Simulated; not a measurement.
**ZrOs: vacancy hop by nudged elastic band**

Launch command:

```bash
dft run input.yaml --threads 4 --pin off --max-ram 8192MiB --backend cpu --events-out ev --progress --plain --runs-dir out
```

The input file (plane waves):

```yaml
crystal:
  lattice:
    - [6.60004, 0.0, 0.0]
    - [0.0, 6.60004, 0.0]
    - [0.0, 0.0, 6.60004]
  atoms:
    - { symbol: Zr, position: [0.24698811, 0.25103964, 0.24838656] }
    - { symbol: Os, position: [-0.00055076, -0.00064787, 0.00449505] }
    - { symbol: Zr, position: [0.24510418, 0.24943538, 0.75064778] }
    - { symbol: Os, position: [-0.00324271, -0.00336588, 0.49830464] }
    - { symbol: Zr, position: [0.25266314, 0.75420635, 0.24563996] }
    - { symbol: Os, position: [0.00141113, 0.49309718, -0.00210838] }
    - { symbol: Zr, position: [0.24831446, 0.75417515, 0.75001554] }
    - { symbol: Os, position: [0.00399648, 0.49771422, 0.50276219] }
    - { symbol: Zr, position: [0.74706695, 0.25158687, 0.25271051] }
    - { symbol: Os, position: [0.50105233, 0.00108514, -0.00307514] }
    - { symbol: Os, position: [0.49849311, 0.00204178, 0.50447995] }
    - { symbol: Zr, position: [0.74857655, 0.75370584, 0.2499064] }
    - { symbol: Os, position: [0.50028954, 0.50121177, -0.00325657] }
    - { symbol: Zr, position: [0.75054536, 0.75091429, 0.7505905] }
    - { symbol: Os, position: [0.49908217, 0.49623584, 0.50142611] }
kpoints:
  mp_grid: { grid: [2, 2, 2] }
magnetization:
  spin_polarized: false
scf:
  occupations: { method: cold, width: 0.15 }
hamiltonian:
  pseudopotentials: { kind: paw }
  xc: pbe
basis:
  ecutwfc: 420
neb:
  images: 5
  relax_end_points: true
  climbing: true
  f_tol: 0.1
  max_iterations: 40
  order_check: false
  final_atoms:
    - { symbol: Zr, position: [0.24698811, 0.25103964, 0.24838656] }
    - { symbol: Os, position: [-0.00055076, -0.00064787, 0.00449505] }
    - { symbol: Zr, position: [-0.25376684, 0.25210677, 0.75642989] }
    - { symbol: Os, position: [-0.00324271, -0.00336588, 0.49830464] }
    - { symbol: Zr, position: [0.25266314, 0.75420635, 0.24563996] }
    - { symbol: Os, position: [0.00141113, 0.49309718, -0.00210838] }
    - { symbol: Zr, position: [0.24831446, 0.75417515, 0.75001554] }
    - { symbol: Os, position: [0.00399648, 0.49771422, 0.50276219] }
    - { symbol: Zr, position: [0.74706695, 0.25158687, 0.25271051] }
    - { symbol: Os, position: [0.50105233, 0.00108514, -0.00307514] }
    - { symbol: Os, position: [0.49849311, 0.00204178, 0.50447995] }
    - { symbol: Zr, position: [0.74857655, 0.75370584, 0.2499064] }
    - { symbol: Os, position: [0.50028954, 0.50121177, -0.00325657] }
    - { symbol: Zr, position: [0.75054536, 0.75091429, 0.7505905] }
    - { symbol: Os, position: [0.49908217, 0.49623584, 0.50142611] }
```

Origin of the cell: a database entry, scaled a little.

The cell is 2×2×2 cells of ZrOs with one Zr taken out; atom 3 (Zr) hops into the empty site, 3.29 Å away before the end points are relaxed. All atoms were shaken by about 0.02 Å first.

Output (shortened):

```
Warning: neb: disabling space-group detection — the band's intermediate images generally break the endpoint symmetry, so no spatial operation reduces the k-mesh or symmetrises the density, ex […]
Pseudopotentials: kind: paw
Pseudopotential: Zr, paw, valence charge 12, recommended cutoff 420 eV (normal), Zr.paw
Pseudopotential: Os, paw, valence charge 16, recommended cutoff 420 eV (normal), Os.paw
Functional definition: PBE
  exchange = pbe_x(kappa = kappa, mu = beta*pi^2/3)
  correlation = pbe_c(beta = beta)
parallel-image band execution: 4 concurrent image workers
NEB image 0
Crystal: 15 atoms, lattice volume = 287.501 Å³
Basis set: ecut = 420 eV, 5575 PW (Γ), exchange–correlation on 90×90×90 points (8 copies of the dense FFT grid, shifted against one another)
Bands: 128, of which v1, the nominal top of the filled ones, is band 106 counted from 1 (105 counted from 0)
[… 6 lines left out …]
Initial density: superposition of atomic densities (neutral atoms: chi_scale 0, normalization atom), corrected by the library's trained network
Functional: x = pbe(κ = 0.804, μ = 0.219515), c = pbe(β = 0.066725)
SCF iter   1: F=—  HF=-120365.649417 eV  Δρ=8.61e-3  dr2=1.33e-1
SCF iter   2: F=—  HF=-120365.632039 eV  S|Δr|=    0.00e0  Δρ=4.81e-3  dr2=4.38e-2
SCF iter   3: F=—  HF=-120365.623249 eV  S|Δr|=    0.00e0  Δρ=4.65e-4  dr2=7.24e-4
[… 2 lines left out …]
SCF iter   6: F=—  HF=-120365.622907 eV  S|Δr|=    0.00e0  Δρ=9.35e-6  dr2=9.34e-7
SCF iter   7: F=—  HF=-120365.622907 eV  S|Δr|=    0.00e0  Δρ=4.18e-6  dr2=1.33e-7
SCF iter   8: F=-120365.622907 eV  HF=-120365.622907 eV  S|Δr|=    0.00e0  Δρ=1.45e-6  dr2=1.10e-8
NEB iter   1: max|band force component| = 3.090e0 eV/Å  barrier→ = 4.4927 eV  barrier← = 4.4927 eV  Δτ_max = 0.2000 Å  (60 SCF iters)
NEB iter   2: max|band force component| = 3.967e0 eV/Å  barrier→ = 4.1817 eV  barrier← = 4.1817 eV  Δτ_max = 0.1006 Å  (47 SCF iters)
NEB iter   3: max|band force component| = 1.691e0 eV/Å  barrier→ = 2.8405 eV  barrier← = 2.8405 eV  Δτ_max = 0.0727 Å  (43 SCF iters)
NEB iter   4: max|band force component| = 4.339e-1 eV/Å  barrier→ = 2.5278 eV  barrier← = 2.5278 eV  CI = image 3  Δτ_max = 0.0292 Å  (35 SCF iters)
NEB iter   5: max|band force component| = 6.271e-2 eV/Å  barrier→ = 2.4859 eV  barrier← = 2.4859 eV  CI = image 3  Δτ_max = 0.0000 Å  (33 SCF iters)
--- NEB band (7 images, 5 band iterations, 218 SCF iterations, 52 more in tests of the images' electronic states and relaxations of end points) ---
  forward barrier  = 2.485876 eV
  backward barrier = 2.485879 eV
  lagrangian_above_aufbau_ev (what the smearing adds, to first order; not taken off the barriers): saddle image -0.000870 eV, end points -0.012502 and -0.012516 eV
  climbing image's point = of an order that was not read
  energies are F+E_penalty+E_count in eV, relative to image 0
  image     s (Å)  Δ vs image 0  max|band force component| (eV/Å)
      0    0.0000      0.000000                                 —
      1    0.5670      0.558497                          4.248e-2
      2    1.1342      1.842683                          6.271e-2
  *   3    1.7016      2.485876                          5.451e-2
      4    2.2690      1.842701                          6.261e-2
      5    2.8362      0.558510                          4.236e-2
      6    3.4032     -0.000004                                 —
```

The converged band:

```csv
image,path over all atoms (Å),ΔF (eV),Zr x,y,z (Å)
0,0.00,0.000,1.65,1.65,4.95
1,0.57,0.558,1.12,1.65,4.95
2,1.13,1.843,0.57,1.65,4.95
3,1.70,2.486,0.00,1.65,4.95
4,2.27,1.843,-0.58,1.65,4.95
5,2.84,0.559,-1.13,1.65,4.95
6,3.40,0.000,-1.65,1.65,4.95
```

Relaxed start, forces in eV/Å:

```xyz
15
Lattice="6.600 0.000 0.000 0.000 6.600 0.000 0.000 0.000 6.600" Properties=species:S:1:pos:R:3:forces:R:3 pbc="T T T" image=0
Zr    1.645    1.651    1.650    0.000    0.000    0.001
Os    0.010   -0.013    0.014   -0.003    0.003   -0.002
Zr    1.646    1.651    4.950   -0.001   -0.002    0.000
Os    0.009   -0.013    3.287    0.000    0.001   -0.001
Zr    1.646    4.951    1.650   -0.001   -0.002    0.002
Os    0.009    3.315    0.014    0.000    0.003    0.000
Zr    1.645    4.951    4.950    0.000    0.000    0.000
Os    0.009    3.315    3.287    0.001    0.000   -0.001
Zr    4.946    1.651    1.650   -0.001   -0.001    0.000
Os    3.282   -0.013    0.014   -0.001   -0.001    0.000
Os    3.282   -0.013    3.287    0.001   -0.001    0.000
Zr    4.946    4.951    1.650   -0.001    0.000    0.000
Os    3.282    3.315    0.014    0.002   -0.001    0.001
Zr    4.946    4.951    4.950    0.000   -0.001    0.001
Os    3.281    3.315    3.287    0.003    0.000    0.000
```

Highest image (3), forces in eV/Å:

```xyz
15
Lattice="6.600 0.000 0.000 0.000 6.600 0.000 0.000 0.000 6.600" Properties=species:S:1:pos:R:3:forces:R:3 pbc="T T T" image=3
Zr    1.641    1.652    1.652   -0.034    0.000    0.000
Os   -0.004   -0.169    0.172    0.000    0.036   -0.036
Zr   -0.004    1.652    4.952    0.000    0.000    0.000
Os   -0.004   -0.169    3.132    0.000    0.036    0.036
Zr    1.770    4.952    1.652   -0.046    0.000    0.000
Os   -0.004    3.472    0.172    0.000   -0.036   -0.036
Zr    1.641    4.952    4.952   -0.034    0.000    0.000
Os   -0.004    3.472    3.132    0.000   -0.036    0.036
Zr    4.951    1.652    1.652    0.034    0.000    0.000
Os    3.296    0.057   -0.054    0.000    0.054   -0.054
Os    3.296    0.057    3.357    0.000    0.054    0.054
Zr    4.822    4.952    1.652    0.046    0.000    0.000
Os    3.296    3.246   -0.054    0.000   -0.054   -0.055
Zr    4.951    4.952    4.952    0.034    0.000    0.000
Os    3.296    3.246    3.357    0.000   -0.054    0.054
```

Relaxed end, forces in eV/Å:

```xyz
15
Lattice="6.600 0.000 0.000 0.000 6.600 0.000 0.000 0.000 6.600" Properties=species:S:1:pos:R:3:forces:R:3 pbc="T T T" image=6
Zr    1.646    1.652    1.653    0.000    0.000    0.000
Os   -0.018   -0.012    0.017    0.001    0.000    0.000
Zr   -1.654    1.652    4.953    0.000    0.000    0.000
Os   -0.018   -0.012    3.289    0.001    0.001    0.000
Zr    1.646    4.952    1.653   -0.001    0.000    0.001
Os   -0.018    3.316    0.017    0.000   -0.001   -0.001
Zr    1.646    4.952    4.953    0.000    0.000    0.000
Os   -0.018    3.316    3.289    0.000    0.000    0.000
Zr    4.946    1.652    1.653    0.000    0.000    0.000
Os    3.310   -0.012    0.017   -0.001    0.000   -0.001
Os    3.310   -0.012    3.289    0.000    0.000    0.001
Zr    4.946    4.952    1.653    0.000    0.000    0.000
Os    3.310    3.316    0.017    0.000    0.000    0.000
Zr    4.946    4.952    4.953   -0.001    0.000    0.000
Os    3.310    3.316    3.289    0.000    0.000    0.000
```

Barrier of this path: 2.49 eV forwards, 2.49 eV backwards, after 5 band iterations.

Caveats: no moments, though an odd count or open d shells may carry them; no spin-orbit coupling, though heavy elements are present; the k mesh is coarse if the cell is a metal; a small cell with a neutral vacancy and no spin, whose shape can make like sites unlike; the cell is held at a rescaled volume, and strain moves barriers; the hop was drawn among near neighbours and need not be the easiest path; few images and a loose tolerance, and neither the top nor the ends were tested for their order.

It ran for 2.2 min on 4 threads of Intel(R) Xeon(R) Platinum 8488C (Sapphire Rapids) (shared host), peak memory 2.1 GiB, from the program's own first density.
